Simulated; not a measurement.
# Computed properties of HgPd

```xyz
2
Lattice="3.0614 0.0000 0.0000 0.0000 3.0614 0.0000 0.0000 0.0000 3.7748" Properties=species:S:1:pos:R:3 pbc="T T T"
Hg    0.0000    0.0000    0.0000
Pd    1.5307    1.5307    1.8874
```

Atoms are numbered in the order listed.

The conventional cell has a = 3.061 Å, b = 3.061 Å, c = 3.775 Å, α = 90.00°, β = 90.00°, γ = 90.00°. Around Hg (atom 1) lie 8 Pd at 2.87 Å and 4 Hg at 3.06 Å. Around Pd (atom 2) lie 8 Hg at 2.87 Å and 4 Pd at 3.06 Å.

The cell is the one relaxed in the Materials Project (mp-2685), not relaxed further here; entries there can be hypothetical.

Spin polarisation is left out, and whether a magnetic state lies lower isn't shown here.

No spin–orbit coupling, which matters for the heavy atoms here.

All numbers are computed: DFT, r2SCAN, all-electron LAPW, scalar-relativistic; DFT, r2SCAN, PAW with the program's default frozen-core files, scalar-relativistic.

For LAPW: a Γ-centred 12×12×10 k mesh, Fermi–Dirac smearing of 0.08 eV, basis error target 0.5 meV/atom, no spin polarisation. PAW takes a cutoff of 500 eV at this cell (files made with PBE, cores remade for this functional). The runs share mesh, smearing and spin set-up. Values come from LAPW unless marked.

```yaml
Bader_charges_from_the_PAW_run: Hg1 +0.10, Pd2 -0.10 e
Pressure_at_this_cell: -14.2 kbar
Density_of_states_at_the_Fermi_level_0.2_eV_bin: 0.50 states/eV per cell
Volume_per_atom: 17.69 Å³
```

**Question.** Give the computed value. Stress xx, yy, zz (compression positive).

**Answer.** -1.36, -1.36, -1.53 GPa.

**Question.** Give the computed value. Band gap.

**Answer.** none: bands cross the Fermi level, a metal.

**Question.** Löwdin charges (with 0.80 e of the cell spilling out of the atomic basis, so their sizes and signs hang on that basis): what does the calculation give?

**Answer.** Hg1 0.44, Pd2 0.36 e.

Cost: of two timed runs behind this (inputs of 2 atoms), the shorter took 27 s of wall time and the longer 69 s, on one thread of Intel Xeon 6975P-C (Granite Rapids). Launch command: `dft run input.yaml --threads 1 --pin off --max-ram 2048MiB --backend cpu --events-out ev --progress --plain --runs-dir out`. The hosts were shared, so the times are rough. The program was a development build.
